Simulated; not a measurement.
# BiAu2 (Maldonite) (Fd-3m): reference runs

Aim: a first look at BiAu2 (Maldonite) with PBEsol, on the cell as given and on a disturbed one, and energy against volume gives the equilibrium volume and stiffness.

Everything below comes from runs of the program. Logs are shortened: lines on timing, memory, paths and dates and some standing lists are left out, and cuts for length are marked.

**1. The structure**

The structure is cubic, space group Fd-3m (No. 227). The conventional cell has a = 7.942 Å, b = 7.942 Å, c = 7.942 Å, α = 90.00°, β = 90.00°, γ = 90.00°. Around Bi (site symmetry -43m) lie 12 Au at 3.29 Å and 4 Bi at 3.44 Å. Au (site symmetry -3m) has 6 Au at 2.81 Å as nearest neighbours.

**2. Single point, PBEsol**

input.yaml

```yaml
crystal:
  lattice:
    - [0.0, 3.971, 3.971]
    - [3.971, 0.0, 3.971]
    - [3.971, 3.971, 0.0]
  atoms:
    - { symbol: Bi, position: [0.75, 0.75, 0.75] }
    - { symbol: Bi, position: [0.5, 0.5, 0.5] }
    - { symbol: Au, position: [0.125, 0.625, 0.125] }
    - { symbol: Au, position: [0.125, 0.125, 0.625] }
    - { symbol: Au, position: [0.625, 0.125, 0.125] }
    - { symbol: Au, position: [0.125, 0.125, 0.125] }
hamiltonian:
  xc: pbesol
  pseudopotentials: { kind: paw }
kpoints:
  mp_grid: { grid: [6, 6, 6] }
scf:
  occupations: { method: fermi_dirac, width: 0.05 }
output:
  forces: true
  stress: true
  eigenvalues: true
  write_density: true
  write_potential: true
  elf: true
  volumetric_format: npy
```

Potentials or basis: built-in PAW.

The run is started by

```bash
> dft run input.yaml --threads 2 --pin off --max-ram 5632MiB --backend cpu --events-out ev --progress --plain --runs-dir out
```

The program printed:

```text
Warning: RAYON_NUM_THREADS=2 ignored (pool sized by the plan → 2); use --threads N
Engine: dft, x86_64-unknown-linux-gnu
Pseudopotentials: kind: paw
Pseudopotential: Bi, paw, valence charge 15, recommended cutoff 420 eV (normal), Bi.paw
Pseudopotential: Au, paw, valence charge 19, recommended cutoff 420 eV (normal), Au.paw
Functional definition: PBEsol
  exchange = pbesol_x
  correlation = pbesol_c
Crystal: 6 atoms, lattice volume = 125.236 Å³
Basis set: ecut = 420 eV, 2445 PW (Γ), exchange–correlation on 80×80×80 points (8 copies of the dense FFT grid, shifted against one another)
Bands: 64, of which v1, the nominal top of the filled ones, is band 53 counted from 1 (52 counted from 0)
Symmetry: 48 space group operations
Space group: Fd-3m (ITA 227), of the structure as read, at distance tolerance 5.0e-5 Å
k-points: 16 of 216
Non-local potential: Bi, projectors of the file, l = 0: 2, l = 1: 2, l = 2: 2, l = 3: 2
Non-local potential: Au, projectors of the file, l = 0: 3, l = 1: 2, l = 2: 2, l = 3: 1
PAW form: soft (Blöchl's): semilocal exchange-correlation on the pseudo side does not see the compensation charge
PAW frozen core: Bi, regenerated for the run's functional, and the local potential with it (the file was generated under x = pbe(κ = 0.804, μ = 0.2195149727645171), c = pbe(β = 0.06672455060314922))
PAW frozen core: Au, regenerated for the run's functional, and the local potential with it (the file was generated under x = pbe(κ = 0.804, μ = 0.2195149727645171), c = pbe(β = 0.06672455060314922))
PAW one-centre angular grid: Bi, 590 points (default); XC on 64 Gauss nodes
PAW one-centre angular grid: Au, 590 points (default); XC on 64 Gauss nodes
Initial density: superposition of atomic densities (neutral atoms: chi_scale 0, normalization atom), corrected by the library's trained network
Initial wavefunctions: pseudopotential atomic-orbital guess
Functional: x = pbesol(κ = 0.804, μ = 0.12345679012345678), c = pbesol(β = 0.046)
SCF iter   1: F=—  HF=-76512.757054 eV  |F-HF|=—  |Δ(HF+E_count)|=         —  Δρ=5.30e-3  dr2=3.03e-2  ethr=1.77e-3  ⟨swp⟩=5.9  Hψ=3717  notcnv=0  defer=15
preconditioner: auto → Kerker (q_TF=auto, 2.654 Å⁻¹)  [metal: Δε(μ)=0.146 eV  Ē_g=14.045 eV  σ=0.050 eV  W_gap=0.45  n_scr=50 (ndim 8)  ℏωp=28.5 eV  f_vac=0.000  D(μ)=1.94/eV (n_scr^D=14)]
SCF iter   2: F=—  HF=-76512.750801 eV  |F-HF|=—  |Δ(HF+E_count)|=   6.25e-3  Δρ=2.26e-3  dr2=5.29e-3  ethr=2.85e-5  ⟨swp⟩=2.5  Hψ=1700  notcnv=0  defer=49
SCF iter   3: F=—  HF=-76512.749217 eV  |F-HF|=—  |Δ(HF+E_count)|=   1.58e-3  Δρ=6.34e-4  dr2=8.57e-4  ethr=4.99e-6  ⟨swp⟩=2.0  Hψ=1309  notcnv=0  defer=49
SCF iter   4: F=—  HF=-76512.748978 eV  |F-HF|=—  |Δ(HF+E_count)|=   2.39e-4  Δρ=1.38e-4  dr2=9.22e-5  ethr=8.09e-7  ⟨swp⟩=2.1  Hψ=1412  notcnv=0  defer=49
SCF iter   5: F=—  HF=-76512.748998 eV  |F-HF|=—  |Δ(HF+E_count)|=   1.98e-5  Δρ=4.02e-5  dr2=1.21e-6  ethr=8.70e-8  ⟨swp⟩=2.0  Hψ=1362  notcnv=0  defer=49
SCF iter   6: F=-76512.748998 eV  HF=-76512.748998 eV  |F-HF|=2.21e-8  |Δ(HF+E_count)|=   3.19e-7  Δρ=8.89e-6  dr2=6.33e-8  ethr=9.43e-11  ⟨swp⟩=14.5  Hψ=9132  notcnv=0
SCF 1 converged in 6 iterations: F = -76512.748998 eV  dr2 = 6.33e-8
  Residual-converged pass: ⟨swp⟩=1.0  Hψ=1088  notcnv=0  max |occ|·‖R‖ = 7.0e-9 eV (tolerance 1.0e-8 eV)  dr2=6.33e-8  dr2_onsite=5.41e-9  max |Δocc| = 1.6e-10
SCF converged after 6 iterations
Free energy (F): -76512.748998 eV
Harris-Foulkes:  -76512.748998 eV  (|F-HF|=2.21e-8)
Internal energy: -76512.732722 eV  (E = F + TS)
E sigma→0 (E₀):  -76512.740860 eV
Entropy (-TS):   -0.016275 eV (-2.713 meV/atom)
Fermi energy:    17.015967 eV
--- Per-component energies (eV) ---
  E_band       = -1109.249286
  E_kinetic    = 3024.893678
  E_local      = -10946.572342  (includes V_loc(G=0)·N_el)
  E_nonlocal   = 1433.254366
  E_hartree    = 4398.611595
  E_xc         = -1210.178616
  E_vxc        = -1390.760945  (∫ρ·V_xc dr)
  E_paw        = -59279.990161  (= ΣΔE_a)
  E_vpaw       = -2027.310575  (= ΣTr[D̂ρ^β])
  E_aug_tail   = 0.004627  (compensation charges beyond the density's cutoff)
  E_ewald      = -13934.173291
  E_core_change = 1.417421  (= ΣΔE_core)
  E_smearing   = -0.016275  (= −TS)
  E_closure    = 0.000000  (closes the sum)
  Σ components = -76512.748998   (vs F -76512.748998, Δ=0.00e0)
--- Forces (eV/Å), atoms counted from 1 ---
  atom   1  Bi     0.00000000     0.00000000     0.00000000
  atom   2  Bi     0.00000000    -0.00000000    -0.00000000
  atom   3  Au     0.00000000     0.00000000    -0.00000000
  atom   4  Au     0.00000000     0.00000000    -0.00000000
  atom   5  Au     0.00000000    -0.00000000     0.00000000
  atom   6  Au     0.00000000    -0.00000000    -0.00000000
  max |Σ_I F_I| component: 9.25e-18 eV/Å
--- Stress (GPa, compression-positive) ---
        0.162118      -0.000000       0.000000
        0.000000       0.162118       0.000000
        0.000000      -0.000000       0.162118
  P = ⅓ Tr σ = 0.1621 GPa (1.621 kbar)
--- Band table (eV; the first three rows and the last of 16) ---
  k-point 0: bands = ["-88.4834", "-88.4711", "-88.4711", "-88.4711", "-40.0726", "-39.9362", "-39.9362", "-39.9362", "-39.8917", "-39.8917", "-39.8057", "-39.8057", "-39.8057", "-39.7962", "-39.7962", "-39.7962", "-5.9692", "-5.9692", "-5.9692", "-5.9501", "-5.9501", "-5.8790", "-5.8790", "-5.8726", "-5.8726", "-5.8726", "4.1317", "7.6623", "9.0230", "10.7114", "10.7114", "10.7114", "11.0319", "11.0319", "11.0319", "11.5539", "11.5539", "13.7977", "13.7977", "13.7977", "13.8281", "13.9224", "13.9224", "13.9224", "13.9776", "13.9776", "15.0593", "15.0593", "15.0593", "15.4969", "15.4969", "15.4969", "17.1453", "17.1453", "17.1453", "17.2233", "19.2409", "19.2409", "20.5999", "20.5999", "20.5999", "24.7751", "24.7751", "24.7751"]
  k-point 1: bands = ["-88.4828", "-88.4717", "-88.4711", "-88.4711", "-40.0621", "-39.9336", "-39.9316", "-39.9316", "-39.8890", "-39.8890", "-39.8117", "-39.8117", "-39.8097", "-39.8057", "-39.7976", "-39.7976", "-5.9728", "-5.9728", "-5.9667", "-5.9453", "-5.9453", "-5.8854", "-5.8854", "-5.8756", "-5.8675", "-5.8675", "4.3000", "7.3344", "9.1415", "10.7833", "10.8273", "10.8273", "11.1580", "11.1580", "11.4185", "11.6242", "11.6242", "12.8365", "13.5440", "13.5440", "13.7383", "13.7717", "13.7717", "13.7858", "13.9131", "13.9131", "14.7714", "14.7714", "15.4034", "15.4968", "15.6417", "15.6417", "16.5396", "17.0079", "17.0079", "18.1521", "19.3177", "19.3177", "21.5526", "21.5526", "21.8102", "23.5843", "24.4767", "24.4767"]
  k-point 2: bands = ["-88.4813", "-88.4732", "-88.4711", "-88.4711", "-40.0386", "-39.9232", "-39.9230", "-39.9230", "-39.8780", "-39.8780", "-39.8443", "-39.8306", "-39.8306", "-39.8057", "-39.7985", "-39.7985", "-5.9765", "-5.9765", "-5.9626", "-5.9393", "-5.9393", "-5.8918", "-5.8918", "-5.8806", "-5.8634", "-5.8634", "4.7436", "6.7032", "9.2827", "10.8452", "11.0774", "11.0774", "11.4747", "11.4747", "11.8810", "11.9109", "11.9109", "12.4629", "12.8839", "12.8839", "13.1235", "13.4819", "13.4819", "13.7621", "13.8935", "13.8935", "14.2058", "14.2058", "14.7084", "15.3274", "15.3274", "15.4966", "16.7633", "17.4784", "17.4784", "19.7769", "19.7769", "20.0340", "21.0397", "22.6479", "22.6479", "23.9012", "23.9012", "24.6570"]
  k-point 15: bands = ["-88.4772", "-88.4772", "-88.4711", "-88.4711", "-39.9732", "-39.9732", "-39.8936", "-39.8936", "-39.8680", "-39.8680", "-39.8598", "-39.8598", "-39.8325", "-39.8325", "-39.8095", "-39.8095", "-5.9858", "-5.9858", "-5.9352", "-5.9352", "-5.9155", "-5.9155", "-5.9028", "-5.9028", "-5.8538", "-5.8538", "5.7565", "5.7565", "10.1193", "10.1193", "11.4468", "11.4468", "11.6377", "11.6377", "11.7845", "11.7845", "12.3921", "12.3921", "12.5000", "12.5000", "13.0428", "13.0428", "13.1862", "13.1862", "13.6638", "13.6638", "13.8690", "13.8690", "14.2426", "14.2426", "15.7536", "15.7536", "17.1950", "17.1950", "20.0726", "20.0726", "20.4090", "20.4090", "22.3199", "22.3199", "23.7388", "23.7388", "24.9332", "24.9332"]
```

Wall time 2.9 s (2 threads of Intel Xeon 6975P-C (Granite Rapids), shared host); peak memory 0.53 GiB.

Results:

```yaml
Free_energy: -76512.7490 eV
Pressure: 0.2 GPa
Band_gap_on_the_k_mesh: none (metal or under the smearing width)
```

Levels at points of the mesh, in eV from the Fermi level:
```tsv
k point	band 50	band 51	band 52	band 53	band 54	band 55	band 56	band 57
(0.00, 0.00, 0.00)	-1.52	-1.52	-1.52	0.13	0.13	0.13	0.21	2.22
(0.00, 0.00, -0.50)	-1.85	-1.85	-1.52	0.42	0.74	0.74	2.34	3.58
(0.00, -0.50, -0.50)	-3.04	-1.35	-1.35	1.37	1.37	3.13	3.13	3.39
```

Caveat: spin-orbit coupling is left out, which moves the levels of the heavy elements; the PAW data sets come from PBE, with cores solved anew for the run's functional, which leaves a small shift of forces and pressure.

**3. Single point, PBEsol (atoms moved at random, drawn with an rms of 0.05 Å)**

input.yaml

```yaml
crystal:
  lattice:
    - [0.0, 3.971, 3.971]
    - [3.971, 0.0, 3.971]
    - [3.971, 3.971, 0.0]
  atoms:
    - { symbol: Bi, position: [0.744391, 0.758771, 0.748977] }
    - { symbol: Bi, position: [0.500301, 0.497164, 0.503326] }
    - { symbol: Au, position: [0.127397, 0.623164, 0.125109] }
    - { symbol: Au, position: [0.13349, 0.120076, 0.624308] }
    - { symbol: Au, position: [0.627155, 0.129005, 0.122308] }
    - { symbol: Au, position: [0.123218, 0.128775, 0.121951] }
hamiltonian:
  xc: pbesol
  pseudopotentials: { kind: paw }
kpoints:
  mp_grid: { grid: [6, 6, 6] }
scf:
  occupations: { method: fermi_dirac, width: 0.05 }
output:
  forces: true
  stress: true
  eigenvalues: true
  write_density: true
  write_potential: true
  elf: true
  volumetric_format: npy
```

Potentials or basis: built-in PAW.

The run is started by

```bash
> dft run input.yaml --threads 2 --pin off --max-ram 5632MiB --backend cpu --events-out ev --progress --plain --runs-dir out
```

The program printed:

```text
Warning: RAYON_NUM_THREADS=2 ignored (pool sized by the plan → 2); use --threads N
[... 71 lines left out ...]
  k-point 2: bands = ["-88.4822", "-88.4757", "-88.4719", "-88.4712", "-40.0401", "-39.9282", "-39.9231", "-39.9204", "-39.8816", "-39.8790", "-39.8459", "-39.8354", "-39.8298", "-39.8039", "-39.8001", "-39.7981", "-5.9788", "-5.9735", "-5.9595", "-5.9397", "-5.9388", "-5.8906", "-5.8900", "-5.8826", "-5.8661", "-5.8580", "4.7324", "6.7257", "9.2725", "10.8335", "11.0699", "11.0900", "11.4530", "11.4871", "11.8473", "11.9052", "11.9276", "12.4624", "12.8717", "12.8902", "13.1262", "13.4602", "13.4869", "13.7650", "13.8970", "13.8983", "14.2048", "14.2066", "14.7096", "15.2932", "15.3717", "15.5028", "16.7645", "17.4124", "17.5255", "19.7415", "19.8110", "20.0469", "21.0792", "22.6294", "22.6439", "23.9089", "23.9177", "24.6493"]
  k-point 111: bands = ["-88.4816", "-88.4751", "-88.4730", "-88.4712", "-40.0271", "-39.9216", "-39.9204", "-39.9080", "-39.8755", "-39.8655", "-39.8570", "-39.8546", "-39.8511", "-39.8062", "-39.8009", "-39.7983", "-5.9801", "-5.9741", "-5.9597", "-5.9375", "-5.9366", "-5.8932", "-5.8928", "-5.8819", "-5.8658", "-5.8563", "5.0896", "6.3039", "9.2368", "10.9989", "11.1789", "11.1911", "11.8946", "11.9281", "11.9809", "11.9946", "12.0597", "12.3551", "12.6592", "12.6786", "12.8099", "12.9837", "12.9936", "13.7473", "13.8645", "13.8763", "13.9756", "13.9796", "14.3982", "15.1223", "15.2176", "15.4933", "17.4356", "17.6847", "17.8184", "19.3658", "20.5851", "20.6231", "21.4059", "21.5536", "21.5782", "25.2281", "25.3034", "26.6736"]
```

It took 24 s on 2 threads of Intel Xeon 6975P-C (Granite Rapids), shared host; peak memory 0.86 GiB.

Results:

| Quantity | Value |
| --- | --- |
| Free energy | -76512.7411 eV |
| Pressure | 0.2 GPa |
| Largest force | 0.172 eV/Å |
| Band gap on the k mesh | none (metal or under the smearing width) |

Forces on the atoms (eV/Å):
```
Bi  -0.074  0.078  0.002
Bi   0.005 -0.033  0.066
Au   0.134 -0.045 -0.014
Au  -0.002 -0.136 -0.035
Au  -0.117 -0.025 -0.050
Au   0.055  0.160  0.031
```

Stress tensor (GPa, compression positive):
```
 0.23 -0.10  0.17
-0.10  0.22 -0.11
 0.17 -0.11  0.23
```

Levels at points of the mesh, in eV from the Fermi level:
| k point | band 50 | band 51 | band 52 | band 53 | band 54 | band 55 | band 56 | band 57 |
| --- | --- | --- | --- | --- | --- | --- | --- | --- |
| (0.00, 0.00, 0.00) | -1.53 | -1.52 | -1.52 | 0.03 | 0.16 | 0.19 | 0.21 | 2.22 |
| (0.00, 0.00, -0.50) | -1.89 | -1.80 | -1.52 | 0.40 | 0.67 | 0.79 | 2.38 | 3.58 |
| (0.00, -0.50, 0.00) | -1.88 | -1.85 | -1.53 | 0.47 | 0.74 | 0.77 | 2.22 | 3.53 |
| (0.00, -0.50, -0.50) | -3.02 | -1.36 | -1.34 | 1.34 | 1.40 | 3.09 | 3.16 | 3.36 |
| (-0.50, 0.00, 0.00) | -1.89 | -1.80 | -1.52 | 0.40 | 0.67 | 0.78 | 2.39 | 3.58 |
| (-0.50, 0.00, -0.50) | -3.02 | -1.37 | -1.34 | 1.33 | 1.42 | 3.09 | 3.17 | 3.35 |
| (-0.50, -0.50, 0.00) | -3.04 | -1.37 | -1.33 | 1.35 | 1.40 | 3.10 | 3.15 | 3.37 |
| (-0.50, -0.50, -0.50) | -1.90 | -1.80 | -1.53 | 0.42 | 0.67 | 0.80 | 2.35 | 3.57 |

Caveat: spin-orbit coupling is left out, which moves the levels of the heavy elements; the PAW data sets come from PBE, with cores solved anew for the run's functional, which leaves a small shift of forces and pressure.

**4. Single point, PBEsol, 19.62 Å³/atom (volume scaled by 0.94)**

input.yaml

```yaml
crystal:
  lattice:
    - [0.0, 3.8899364377, 3.8899364377]
    - [3.8899364377, 0.0, 3.8899364377]
    - [3.8899364377, 3.8899364377, 0.0]
  atoms:
    - { symbol: Bi, position: [0.75, 0.75, 0.75] }
    - { symbol: Bi, position: [0.5, 0.5, 0.5] }
    - { symbol: Au, position: [0.125, 0.625, 0.125] }
    - { symbol: Au, position: [0.125, 0.125, 0.625] }
    - { symbol: Au, position: [0.625, 0.125, 0.125] }
    - { symbol: Au, position: [0.125, 0.125, 0.125] }
hamiltonian:
  xc: pbesol
  pseudopotentials: { kind: paw }
kpoints:
  mp_grid: { grid: [6, 6, 6] }
scf:
  occupations: { method: fermi_dirac, width: 0.05 }
output:
  forces: true
  stress: true
  eigenvalues: true
```

The run is started by

```bash
> dft run input.yaml --threads 2 --pin off --max-ram 5632MiB --backend cpu --events-out ev --progress --plain --runs-dir out
```

Run time: 1.8 s. Hardware: 2 threads of Intel Xeon 6975P-C (Granite Rapids), shared host; peak memory 0.51 GiB.

Results (log left out):

* Free energy: -76512.5433 eV
* Pressure: 9.2 GPa
* Band gap on the k mesh: none (metal or under the smearing width)

Caveat: spin-orbit coupling is left out, which moves the levels of the heavy elements; the PAW data sets come from PBE, with cores solved anew for the run's functional, which leaves a small shift of forces and pressure.

**5. Single point, PBEsol, 20.04 Å³/atom (volume scaled by 0.96)**

input.yaml: that of step 4 with these lines changed.

```diff
@@ -2,5 +2,5 @@
   lattice:
-    - [0.0, 3.8899364377, 3.8899364377]
-    - [3.8899364377, 0.0, 3.8899364377]
-    - [3.8899364377, 3.8899364377, 0.0]
+    - [0.0, 3.9173312589, 3.9173312589]
+    - [3.9173312589, 0.0, 3.9173312589]
+    - [3.9173312589, 3.9173312589, 0.0]
   atoms:
@@ -23 +23,5 @@
   eigenvalues: true
+  write_density: true
+  write_potential: true
+  elf: true
+  volumetric_format: npy
```

The run is started by

```bash
> dft run input.yaml --threads 2 --pin off --max-ram 5632MiB --backend cpu --events-out ev --progress --plain --runs-dir out
```

It took 2.6 s on 2 threads of Intel Xeon 6975P-C (Granite Rapids), shared host; peak memory 0.52 GiB.

It converged, with:

```yaml
Free_energy: -76512.6596 eV
Pressure: 5.8 GPa
Band_gap_on_the_k_mesh: none (metal or under the smearing width)
```

Caveat: spin-orbit coupling is left out, which moves the levels of the heavy elements; the PAW data sets come from PBE, with cores solved anew for the run's functional, which leaves a small shift of forces and pressure.

**6. Single point, PBEsol, 20.46 Å³/atom (volume scaled by 0.98)**

input.yaml: that of step 5 with these lines changed.

```diff
@@ -2,5 +2,5 @@
   lattice:
-    - [0.0, 3.9173312589, 3.9173312589]
-    - [3.9173312589, 0.0, 3.9173312589]
-    - [3.9173312589, 3.9173312589, 0.0]
+    - [0.0, 3.9443481903, 3.9443481903]
+    - [3.9443481903, 0.0, 3.9443481903]
+    - [3.9443481903, 3.9443481903, 0.0]
   atoms:
@@ -23,5 +23 @@
   eigenvalues: true
-  write_density: true
-  write_potential: true
-  elf: true
-  volumetric_format: npy
```

Potentials or basis: built-in PAW.

The run is started by

```bash
> dft run input.yaml --threads 2 --pin off --max-ram 5632MiB --backend cpu --events-out ev --progress --plain --runs-dir out
```

Wall time 1.8 s (2 threads of Intel Xeon 6975P-C (Granite Rapids), shared host); peak memory 0.49 GiB.

Results (log left out):

| Property | Result |
| --- | --- |
| Free energy | -76512.7263 eV |
| Pressure | 2.8 GPa |
| Band gap on the k mesh | none (metal or under the smearing width) |

Caveat: spin-orbit coupling is left out, which moves the levels of the heavy elements; the PAW data sets come from PBE, with cores solved anew for the run's functional, which leaves a small shift of forces and pressure.

**7. Single point, PBEsol, 20.87 Å³/atom**

input.yaml: that of step 6 with these lines changed.

```diff
@@ -2,5 +2,5 @@
   lattice:
-    - [0.0, 3.9443481903, 3.9443481903]
-    - [3.9443481903, 0.0, 3.9443481903]
-    - [3.9443481903, 3.9443481903, 0.0]
+    - [0.0, 3.971, 3.971]
+    - [3.971, 0.0, 3.971]
+    - [3.971, 3.971, 0.0]
   atoms:
@@ -23 +23,5 @@
   eigenvalues: true
+  write_density: true
+  write_potential: true
+  elf: true
+  volumetric_format: npy
```

The run is started by

```bash
> dft run input.yaml --threads 2 --pin off --max-ram 5632MiB --backend cpu --events-out ev --progress --plain --runs-dir out
```

It took 2.5 s on 2 threads of Intel Xeon 6975P-C (Granite Rapids), shared host; peak memory 0.53 GiB.

It converged, with:

| Property | Result |
| --- | --- |
| Free energy | -76512.7490 eV |
| Pressure | 0.2 GPa |
| Band gap on the k mesh | none (metal or under the smearing width) |

Caveat: spin-orbit coupling is left out, which moves the levels of the heavy elements; the PAW data sets come from PBE, with cores solved anew for the run's functional, which leaves a small shift of forces and pressure.

**8. Single point, PBEsol, 21.29 Å³/atom (volume scaled by 1.02)**

input.yaml: that of step 7 with these lines changed.

```diff
@@ -2,5 +2,5 @@
   lattice:
-    - [0.0, 3.971, 3.971]
-    - [3.971, 0.0, 3.971]
-    - [3.971, 3.971, 0.0]
+    - [0.0, 3.9972987797, 3.9972987797]
+    - [3.9972987797, 0.0, 3.9972987797]
+    - [3.9972987797, 3.9972987797, 0.0]
   atoms:
@@ -23,5 +23 @@
   eigenvalues: true
-  write_density: true
-  write_potential: true
-  elf: true
-  volumetric_format: npy
```

The run is started by

```bash
> dft run input.yaml --threads 2 --pin off --max-ram 5632MiB --backend cpu --events-out ev --progress --plain --runs-dir out
```

Wall time 2.1 s (2 threads of Intel Xeon 6975P-C (Granite Rapids), shared host); peak memory 0.5 GiB.

It converged, with:

- Free energy: -76512.7330 eV
- Pressure: -2.2 GPa
- Band gap on the k mesh: none (metal or under the smearing width)

Caveat: spin-orbit coupling is left out, which moves the levels of the heavy elements; the PAW data sets come from PBE, with cores solved anew for the run's functional, which leaves a small shift of forces and pressure.

(Continued in part 2 of 2.)
